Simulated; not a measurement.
SnS2 (Berndtite-2T):

```xyz
3
Lattice="3.6390 0.0000 0.0000 -1.8195 3.1515 0.0000 0.0000 0.0000 5.8680" Properties=species:S:1:pos:R:3 pbc="T T T"
Sn    0.0000    0.0000    0.0000
S     1.8195    1.0505    4.4010
S     0.0000    2.1010    1.4670
```

- Program: an electronic-structure code
- Task: relaxation of cell and atoms
- Functional: RPBE
- Dispersion: D4
- Potentials or basis: built-in PAW
- Cutoff: 420 eV (not typed: the program's choice for these potentials)
- k mesh: 8 × 8 × 5
- Occupations: fermi-dirac, width 0.05 eV
- Spin: no spin polarisation

At the start: volume 22.43 Å³/atom.

**Question.** How do energy, volume and symmetry change on relaxing?

**Answer.** It ends after 6 steps and the volume is 21.71 Å³/atom (-3.2 %); space group P-3m1 (No. 164, to 0.05 Å).

The path:
| step | energy change (eV) | largest force (eV/Å) | volume (Å³) |
| --- | --- | --- | --- |
| 1 | 0.0000 | 0.2713 | 67.30 |
| 2 | -0.0116 | 0.0170 | 66.57 |
| 3 | -0.0158 | 0.0379 | 65.41 |
| 4 | -0.0165 | 0.0170 | 65.04 |
| 5 | -0.0165 | 0.0006 | 65.13 |
| 6 | -0.0159 | 0.0008 | 65.13 |

Final structure:
```yaml
crystal:
  lattice:
    - [3.65335, 0.00000, 0.00000]
    - [-1.82667, 3.16389, 0.00000]
    - [0.00000, 0.00000, 5.63475]
  atoms:
    - { symbol: Sn, position: [0.00000, 0.00000, 0.00000] }
    - { symbol: S, position: [0.66667, 0.33333, 0.73746] }
    - { symbol: S, position: [0.33333, 0.66667, 0.26254] }
```

Caveat: the plane-wave basis is chosen anew once the cell has moved, so the energies of steps on either side of that aren't comparable; the PAW data sets come from PBE, with cores solved anew for the run's functional, which leaves a small shift of forces and pressure.

Time and hardware: a run of the RPBE+D4 cell relaxation behind this (3 atoms in its input) took 7 s on 2 threads of Intel Xeon 6975P-C (Granite Rapids). Command: `dft run input.yaml --threads 2 --pin off --max-ram 5120MiB --backend cpu --events-out ev --progress --plain --runs-dir out`. The host was shared, and the program was a development build.
